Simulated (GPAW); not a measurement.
Crystal: NiO.

```xyz
2
Lattice="0.0000 2.0859 2.0859 2.0859 0.0000 2.0859 2.0859 2.0859 0.0000" Properties=species:S:1:pos:R:3 pbc="T T T"
Ni    0.0000    0.0000    0.0000
O     2.0859    2.0859    2.0859
```

* Program: GPAW 26.7.0
* Task: relaxation of cell and atoms
* Functional: RPBE
* Potentials or basis: the program's PAW data sets (release 1.2.1) made for this functional
* Cutoff: 800 eV
* Basis: pw
* k mesh: 11 × 11 × 11
* Occupations: fermi-dirac, width 0.05 eV
* Spin: collinear spin, ferromagnetic start
* Starting moments: [1.0, 0.0] μB

At the start: pressure 17.5 GPa; volume 9.08 Å³/atom.

Question: How do energy, volume and symmetry change on relaxing?

Answer: Over 12 steps the energy falls by 45.2 meV/atom and the volume is 9.96 Å³/atom (+9.8 %); space group Fm-3m (No. 225, to 0.05 Å); moment 1.94 μB per cell.

Step by step:
```tsv
step	energy change (eV)	largest force (eV/Å)	pressure (GPa)	volume (Å³)
1	0.0000	0.0000	17.53	18.15
2	-0.0275	0.0000	14.21	18.42
3	-0.0643	0.0000	8.63	18.93
4	-0.0880	0.0000	2.26	19.60
5	-0.0857	0.0000	-3.67	20.34
6	-0.0860	0.0000	-3.54	20.32
7	-0.0867	0.0000	-3.28	20.28
8	-0.0876	0.0000	-2.90	20.23
9	-0.0886	0.0000	-2.41	20.17
10	-0.0894	0.0000	-1.83	20.09
11	-0.0900	0.0000	-1.17	20.01
12	-0.0903	0.0000	-0.46	19.92
```

Final structure:
```xyz
2
Lattice="0.0000 2.1516 2.1516 2.1516 0.0000 2.1516 2.1516 2.1516 0.0000" Properties=species:S:1:pos:R:3 pbc="T T T"
Ni    0.0000    0.0000    0.0000
O     2.1516    2.1516    2.1516
```

Caveat: each step starts from the last one's moments, so a moment once lost doesn't come back; the stock nickel data set gives pressures a few GPa off other programs; the real-space grid changes only in steps as the cell moves; a cell with one magnetic atom can't hold antiferromagnetic order, which such compounds often take.

The RPBE cell relaxation behind this (2 atoms in its input) took 7.9 min of wall time on one thread of Arm Neoverse V1. The host was shared with other jobs.
